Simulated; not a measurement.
EuGe3Pt:

```
Pt Eu Ge
1.0
    -2.23165    2.23165    5.03125
     2.23165   -2.23165    5.03125
     2.23165    2.23165   -5.03125
Pt Eu Ge
1 1 3
Direct
  0.64751 0.64751 0.00000
  0.00000 0.00000 0.00000
  0.25688 0.75688 0.50000
  0.75688 0.25688 0.50000
  0.40450 0.40450 0.00000
```

```yaml
Program: an electronic-structure code
Task: relaxation of cell and atoms
Functional: LDA
Potentials_or_basis: built-in PAW
Cutoff: "420 eV (not typed: the program's choice for these potentials)"
k_mesh: 8 × 8 × 8
Occupations: fermi-dirac, width 0.05 eV
Spin: collinear spin, ferromagnetic start
Starting_moments: "[0.0, 7.0, 0.0, 0.0, 0.0] μB"
```

At the start: volume 20.05 Å³/atom.

**Question.** Where does the relaxation end?

**Answer.** It ends after 5 steps and the volume is 19.10 Å³/atom (-4.7 %); space group I4mm (No. 107, to 0.05 Å); moment 6.75 μB per cell.

Step by step:
| step | energy change (eV) | largest force (eV/Å) | volume (Å³) |
| --- | --- | --- | --- |
| 1 | 0.0000 | 0.1723 | 100.23 |
| 2 | -0.0715 | 0.0186 | 94.17 |
| 3 | -0.0773 | 0.0123 | 95.65 |
| 4 | -0.0774 | 0.0021 | 95.51 |
| 5 | -0.0756 | 0.0021 | 95.51 |

Final structure:
```
CELL_PARAMETERS angstrom
-2.20101 2.20101 4.92911
2.20101 -2.20101 4.92911
2.20101 2.20101 -4.92911
ATOMIC_POSITIONS crystal
Pt 0.64783 0.64783 0.00000
Eu 0.99681 0.99681 0.00000
Ge 0.25833 0.75833 0.50000
Ge 0.75833 0.25833 0.50000
Ge 0.40446 0.40446 0.00000
```

Caveat: the plane-wave basis is chosen anew once the cell has moved, so the energies of steps on either side of that aren't comparable; without U or exact exchange the f levels are misplaced, which can close gaps and shift moments and volumes; the PAW data sets come from PBE, with cores solved anew for the run's functional, which leaves a small shift of forces and pressure.

The LDA cell relaxation behind this (5 atoms in its input) took 2.8 min on 2 threads of Intel Xeon Platinum 8175M (Skylake/Cascade Lake), with a peak memory of 0.81 GiB. Command: `dft run input.yaml --threads 2 --pin off --max-ram 5632MiB --backend cpu --events-out ev --progress --plain --runs-dir out`. The host was shared, and the program was a development build.
